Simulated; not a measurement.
# FeGe2 (I4/mcm): a series of runs, part 2 of 2

Earlier steps stand in the parts before.

### Step 3. Band structure, r2SCAN, collinear spin, ferromagnetic start

Input file input.yaml:

```yaml
crystal:
  lattice:
    - [-2.9595565636, 2.9595565636, 2.45140301]
    - [2.9595565636, -2.9595565636, 2.45140301]
    - [2.9595565636, 2.9595565636, -2.45140301]
  atoms:
    - { symbol: Ge, position: [0.84510739, 0.34510739, 0.19021478] }
    - { symbol: Ge, position: [0.65489261, 0.84510739, 0.5] }
    - { symbol: Ge, position: [0.34510739, 0.15489261, 0.5] }
    - { symbol: Ge, position: [0.15489261, 0.65489261, 0.80978522] }
    - { symbol: Fe, position: [0.25, 0.25, 0.0], spin: 3.0 }
    - { symbol: Fe, position: [0.75, 0.75, 0.0], spin: 3.0 }
hamiltonian:
  xc: r2scan
  pseudopotentials: { kind: paw }
magnetization:
  spin_polarized: true
kpoints:
  mp_grid: { grid: [7, 7, 7] }
  band_path:
    path:
      - [[0.0, 0.0, 0.0], [0.0, 0.0, 0.5], [-0.5, 0.5, 0.5], [0.0, 0.0, 0.0], [0.4215205455, 0.4215205455, -0.4215205455], [0.25, 0.25, 0.25], [0.0, 0.5, 0.0], [-0.4215205455, 0.5784794545, 0.4215205455], [-0.5, 0.5, 0.5]]
      - [[0.0, 0.0, 0.5], [0.25, 0.25, 0.25]]
    npoints: 14
scf:
  occupations: { method: fermi_dirac, width: 0.05 }
  n_extra_bands: 15
output:
  forces: true
  stress: true
  eigenvalues: true
  fatbands: false
```

Potentials or basis: built-in PAW.

Run with:

```
dft run input.yaml --threads 2 --pin off --max-ram 5632MiB --backend cpu --events-out ev --progress --plain --runs-dir out
```

Standard output:

```text
Warning: RAYON_NUM_THREADS=2 ignored (pool sized by the plan → 2); use --threads N
scf.n_extra_bands = 15 over 44 filled bands (N_el = 88.0): the run solves 59 bands
Engine: dft, x86_64-unknown-linux-gnu
Pseudopotentials: kind: paw
Pseudopotential: Ge, paw, valence charge 14, recommended cutoff 500 eV (meta_gga), Ge.paw
Pseudopotential: Fe, paw, valence charge 16, recommended cutoff 500 eV (meta_gga), Fe.paw
Functional definition: r2SCAN
  parameter k0 = 0.174
  parameter k1 = 0.065
  parameter a1 = 4.9479
  exchange = r2scan_x(k0 = k0, k1 = k1, a1 = a1)
  correlation = r2scan_c
Crystal: 6 atoms, lattice volume = 85.887 Å³
Basis set: ecut = 500 eV, 2177 PW (Γ), exchange–correlation on 144×144×144 points (64 copies of the dense FFT grid, shifted against one another)
Bands: 59, of which v1, the nominal top of the filled ones, is band 44 counted from 1 (43 counted from 0)
Symmetry: 16 space group operations
Space group: I4/mcm (ITA 140), of the structure as read, at distance tolerance 4.4e-5 Å
Magnetic group: BNS 140.541 (UNI 1201), of the structure as read, at distance tolerance 4.4e-5 Å
k-points: 40 of 343
Non-local potential: Ge, projectors of the file, l = 0: 2, l = 1: 2, l = 2: 3, l = 3: 1
Non-local potential: Fe, projectors of the file, l = 0: 3, l = 1: 2, l = 2: 3, l = 3: 1
PAW form: soft (Blöchl's): semilocal exchange-correlation on the pseudo side does not see the compensation charge
PAW frozen core: Ge, regenerated for the run's functional (the file was generated under x = pbe(κ = 0.804, μ = 0.2195149727645171), c = pbe(β = 0.06672455060314922))
PAW frozen core: Fe, regenerated for the run's functional (the file was generated under x = pbe(κ = 0.804, μ = 0.2195149727645171), c = pbe(β = 0.06672455060314922))
PAW one-centre angular grid: Ge, 590 points (default); XC on 160 Gauss nodes
PAW one-centre angular grid: Fe, 590 points (default); XC on 160 Gauss nodes
Initial density: superposition of atomic densities (chi_scale 0.1, normalization cell)
Starting moments: Σ|m| = 6 μB on 2 of 6 sites
Initial wavefunctions: pseudopotential atomic-orbital guess
Functional: x = r2scan, c = r2scan; τ floored in thin density (d = 2e-4 eV/Å³)
iter 1 solved again at ethr=1.41e-3 eV; its pass at ethr=3.10e-3 eV (dr2=1.24e0 eV) is discarded
SCF iter   1: F=—  HF=-26180.515941 eV  |F-HF|=—  |Δ(HF+E_count)|=         —  Δρ=2.88e-2 (↑2.16e-2 ↓2.88e-2)  dr2=1.32e0  dr2_τ=1.70e-2  dr2_m=1.05e-1  M=4.654 μB ∫|m|=5.892 μB  β_m=1.00  ethr=1.41e-3  ⟨swp⟩=2.6  Hψ=23671  notcnv=0
[... 20 lines left out ...]
SCF iter  18: F=—  HF=-26182.710578 eV  |F-HF|=—  |Δ(HF+E_count)|=   7.66e-7  Δρ=2.91e-6 (↑2.91e-6 ↓2.67e-6)  dr2=6.37e-9  dr2_τ=2.74e-10  dr2_m=1.39e-9  M=3.398 μB ∫|m|=4.699 μB  β_m=1.00  ethr=2.41e-10  ⟨swp⟩=2.0  Hψ=8271  notcnv=0  defer=432  κ⁻¹=2.8e-5(r=8)
SCF iter  19: F=—  HF=-26182.710578 eV  |F-HF|=—  |Δ(HF+E_count)|=   6.99e-8  Δρ=3.29e-6 (↑1.64e-6 ↓3.29e-6)  dr2=1.13e-8  dr2_τ=1.03e-10  dr2_m=1.72e-9  M=3.398 μB ∫|m|=4.700 μB  β_m=1.00  ethr=7.24e-12  ⟨swp⟩=2.0  Hψ=8274  notcnv=0  defer=432  κ⁻¹=5.8e-6(r=8)
SCF iter  20: F=—  HF=-26182.710578 eV  |F-HF|=—  |Δ(HF+E_count)|=   1.61e-7  Δρ=6.09e-7 (↑6.09e-7 ↓5.70e-7)  dr2=4.83e-10  dr2_τ=9.15e-12  dr2_m=3.04e-11  M=3.398 μB ∫|m|=4.700 μB  β_m=1.00  ethr=7.24e-12  ⟨swp⟩=2.5  Hψ=8551  notcnv=0  defer=432  κ⁻¹=1.5e-6(r=8)
SCF iter  21: F=-26182.710578 eV  HF=-26182.710578 eV  |F-HF|=1.04e-9  |Δ(HF+E_count)|=   4.41e-9  Δρ=1.15e-6 (↑9.69e-7 ↓1.15e-6)  dr2=4.19e-9  dr2_τ=6.87e-12  dr2_m=1.06e-11  M=3.398 μB ∫|m|=4.700 μB  ethr=1.00e-12  ⟨swp⟩=6.9  Hψ=18818  notcnv=0
SCF 1 converged in 21 iterations: F = -26182.710578 eV  dr2 = 4.19e-9
this state was not tested for a lower state beside it, because the mixer in use, unlike msr1, does not test its closes by its own steps (another_mixer; see scf.mixing.algorithm and scf.lower_state_search)
NSCF: frozen V_eff on 128 k-points
SCF converged after 21 iterations
Magnetization: 3.3984 μB (45.6992 up, 42.3008 down)
Absolute magnetization: 4.7024 μB (∫|ρ↑−ρ↓|, with the PAW one-centre terms)
Spin contamination: 0.3527 ħ² per cell (⟨S²⟩ above its minimum at these occupations)
Per-site moments (μB) at R_I (Å): [(-0.08086307382289565, 1.0529388951644538), (-0.0808630738228951, 1.0529388951644538), (-0.08086307382289504, 1.0529388951644538), (-0.08086307382289475, 1.0529388951644536), (1.9995315851759876, 1.011203741625), (1.999531585175988, 1.011203741625)]
Free energy (F): -26182.710578 eV
Harris-Foulkes:  -26182.710578 eV  (|F-HF|=1.04e-9)
Internal energy: -26182.691654 eV  (E = F + TS)
E sigma→0 (E₀):  -26182.701116 eV
Entropy (-TS):   -0.018924 eV (-3.154 meV/atom)
Fermi energy:    15.106466 eV
--- Per-component energies (eV) ---
  E_band       = -853.825081
  E_kinetic    = 1153.385064
  E_local      = -12711.314721  (includes V_loc(G=0)·N_el)
  E_nonlocal   = 2119.757450
  E_hartree    = 5547.751784
  E_xc         = -506.522727
  E_vxc        = -613.882526  (∫ρ·V_xc dr)
  E_paw        = -10890.002757  (= ΣΔE_a)
  E_vpaw       = -1937.325404  (= ΣTr[D̂ρ^β])
  E_aug_tail   = 0.000585  (compensation charges beyond the density's cutoff)
  E_vtau       = 40.046022  (kinetic-family band-sum trace: ∫τ·v_τ [+ j·A + Jᵃ·Aᵃ] dr)
  E_ewald      = -10890.824319
  E_core_change = -4.922013  (= ΣΔE_core)
  E_smearing   = -0.018924  (= −TS)
  E_closure    = -0.000000  (closes the sum)
  Σ components = -26182.710578   (vs F -26182.710578, Δ=0.00e0)
--- Forces (eV/Å), atoms counted from 1 ---
  atom   1  Ge     0.03090242     0.03090242    -0.00000000
  atom   2  Ge     0.03090242    -0.03090242     0.00000000
  atom   3  Ge    -0.03090242     0.03090242     0.00000000
  atom   4  Ge    -0.03090242    -0.03090242    -0.00000000
  atom   5  Fe    -0.00000000     0.00000000     0.00000000
  atom   6  Fe     0.00000000    -0.00000000     0.00000000
  max |Σ_I F_I| component: 3.47e-18 eV/Å
--- Stress (GPa, compression-positive) ---
        0.583836       0.000000      -0.000000
        0.000000       0.583836       0.000000
        0.000000      -0.000000       0.596835
  P = ⅓ Tr σ = 0.5882 GPa (5.882 kbar)
--- Band table (eV; the first three rows and the last of 80) ---
  k-point 0 ↑: bands = ["-76.7648", "-76.7290", "-41.8438", "-41.5493", "-41.3754", "-41.3754", "-41.3432", "-41.3432", "-10.3318", "-10.3153", "-10.3113", "-10.3052", "-10.2808", "-10.2808", "-10.2755", "-10.2755", "-10.2517", "-10.2361", "-10.2305", "-10.2305", "-10.2194", "-10.2104", "-10.1965", "-10.1965", "-10.1887", "-10.1523", "-10.1523", "-10.1493", "0.9560", "7.2975", "8.2934", "8.2934", "10.5178", "10.5178", "10.5750", "10.8937", "11.3149", "11.7845", "12.4555", "12.4655", "12.4655", "12.6565", "13.0771", "13.0927", "13.0927", "13.2333", "14.8078", "14.8078", "14.8721", "15.1257", "19.2891", "20.4227", "20.7265", "20.7265", "22.1840", "23.9630", "26.8981", "26.8981", "29.5071"]
  k-point 1 ↑: bands = ["-76.7648", "-76.7290", "-41.8438", "-41.5493", "-41.3755", "-41.3754", "-41.3432", "-41.3432", "-10.3352", "-10.3220", "-10.3207", "-10.3019", "-10.2812", "-10.2775", "-10.2760", "-10.2681", "-10.2449", "-10.2357", "-10.2345", "-10.2322", "-10.2114", "-10.2073", "-10.2004", "-10.1995", "-10.1879", "-10.1607", "-10.1507", "-10.1415", "1.1365", "6.8113", "7.8991", "8.3755", "9.8613", "10.5092", "11.0878", "11.1274", "11.3157", "11.6599", "11.9195", "12.4367", "12.4925", "12.7819", "13.0146", "13.0729", "13.0763", "14.0665", "14.7844", "15.4053", "15.6023", "15.6707", "18.7837", "19.5010", "19.5670", "22.3696", "23.5717", "23.7245", "25.5287", "26.7142", "28.2810"]
  k-point 2 ↑: bands = ["-76.7648", "-76.7290", "-41.8439", "-41.5493", "-41.3758", "-41.3753", "-41.3432", "-41.3430", "-10.3459", "-10.3380", "-10.3236", "-10.2931", "-10.2810", "-10.2770", "-10.2706", "-10.2589", "-10.2466", "-10.2436", "-10.2400", "-10.2177", "-10.2086", "-10.2062", "-10.2026", "-10.1978", "-10.1847", "-10.1669", "-10.1462", "-10.1381", "1.6670", "5.4606", "7.4554", "8.5957", "10.0057", "10.4821", "10.6946", "10.9174", "11.2932", "11.5475", "11.9716", "12.3047", "12.5373", "12.7870", "12.9276", "13.0367", "13.0772", "15.0771", "15.3422", "16.2853", "16.8244", "17.0180", "18.1178", "19.1043", "20.2331", "22.1037", "22.7017", "22.8286", "26.3660", "26.7345", "27.2563"]
  k-point 39 ↓: bands = ["-73.7345", "-73.6936", "-38.5711", "-38.5424", "-38.5424", "-38.5042", "-38.5042", "-38.2211", "-10.3715", "-10.3673", "-10.3639", "-10.3199", "-10.2878", "-10.2844", "-10.2739", "-10.2724", "-10.2669", "-10.2536", "-10.2534", "-10.2310", "-10.2226", "-10.2140", "-10.2072", "-10.2027", "-10.2006", "-10.1926", "-10.1637", "-10.1633", "3.7453", "4.9147", "5.3613", "6.4899", "8.0854", "8.4026", "11.7966", "12.0296", "13.0651", "13.1751", "14.1727", "14.4841", "14.5539", "15.5571", "15.7859", "16.3183", "16.4564", "16.6012", "17.5483", "18.1004", "19.3529", "19.5246", "19.7939", "20.4735", "20.9278", "21.8163", "22.8448", "24.8708", "25.0263", "25.7515", "25.9067"]
```

Wall time 39 s (2 threads of Intel Xeon 6975P-C (Granite Rapids), shared host); peak memory 1.1 GiB.

What came out:

- Free energy: -26182.7106 eV
- Pressure: 0.6 GPa
- Largest force: 0.044 eV/Å
- Band gap on the k mesh: none (metal or under the smearing width)
- Net moment: 3.40 μB per cell
- Absolute moment: 4.70 μB per cell
- Site moments: Ge -0.08; Fe +2.00 μB

Forces in eV/Å, atoms in the order of the input:
```
Ge   0.031  0.031  0.000
Ge   0.031 -0.031  0.000
Ge  -0.031  0.031  0.000
Ge  -0.031 -0.031  0.000
Fe   0.000  0.000  0.000
Fe   0.000  0.000  0.000
```

Levels at the corners of the path, in eV from the Fermi level:
Spin up:
```tsv
point	band 41	band 42	band 43	band 44	band 45	band 46	band 47	band 48	band 49	band 50
Γ	-2.64	-2.45	-2.03	-2.01	-2.01	-1.87	-0.30	-0.30	-0.23	0.02
X	-2.53	-2.32	-2.30	-2.10	-2.03	0.38	0.60	1.12	2.70	4.31
M	-2.09	-2.09	-2.00	-0.22	0.18	1.22	2.74	2.74	2.99	2.99
Γ	-2.64	-2.45	-2.03	-2.01	-2.01	-1.87	-0.30	-0.30	-0.23	0.02
Z	-2.17	-2.17	-1.98	-0.29	0.06	0.66	1.16	1.16	3.71	4.76
P	-2.71	-2.71	-1.49	-1.49	0.54	0.54	0.90	0.90	3.05	3.05
N	-2.26	-2.26	-2.00	-2.00	-0.16	-0.16	1.87	1.87	3.25	3.25
Z1	-2.17	-2.17	-1.98	-0.29	0.06	0.66	1.16	1.16	3.71	4.76
M	-2.09	-2.09	-2.00	-0.22	0.18	1.22	2.74	2.74	2.99	2.99
X	-2.53	-2.32	-2.30	-2.10	-2.03	0.38	0.60	1.12	2.70	4.31
P	-2.71	-2.71	-1.49	-1.49	0.54	0.54	0.90	0.90	3.05	3.05
```
Spin down:
```
point  band 40  band 41  band 42  band 43  band 44  band 45
    Γ    -2.38    -2.14    -1.87    -0.43     0.21     1.25
    X    -1.73    -1.04    -0.87     0.05     1.36     1.54
    M    -0.63    -0.47     0.27     1.04     1.34     1.34
    Γ    -2.38    -2.14    -1.87    -0.43     0.21     1.25
    Z    -0.51    -0.42     0.49     0.86     1.17     1.17
    P    -1.97    -0.77    -0.77    -0.04    -0.04     1.70
    N    -1.43    -0.57    -0.57     0.73     0.73     1.13
   Z1    -0.51    -0.42     0.49     0.86     1.17     1.17
    M    -0.63    -0.47     0.27     1.04     1.34     1.34
    X    -1.73    -1.04    -0.87     0.05     1.36     1.54
    P    -1.97    -0.77    -0.77    -0.04    -0.04     1.70
```

Caveat: the magnetic or orbital state may not be the lowest; the PAW data sets come from PBE, with cores solved anew for the run's functional, which leaves a small shift of forces and pressure.
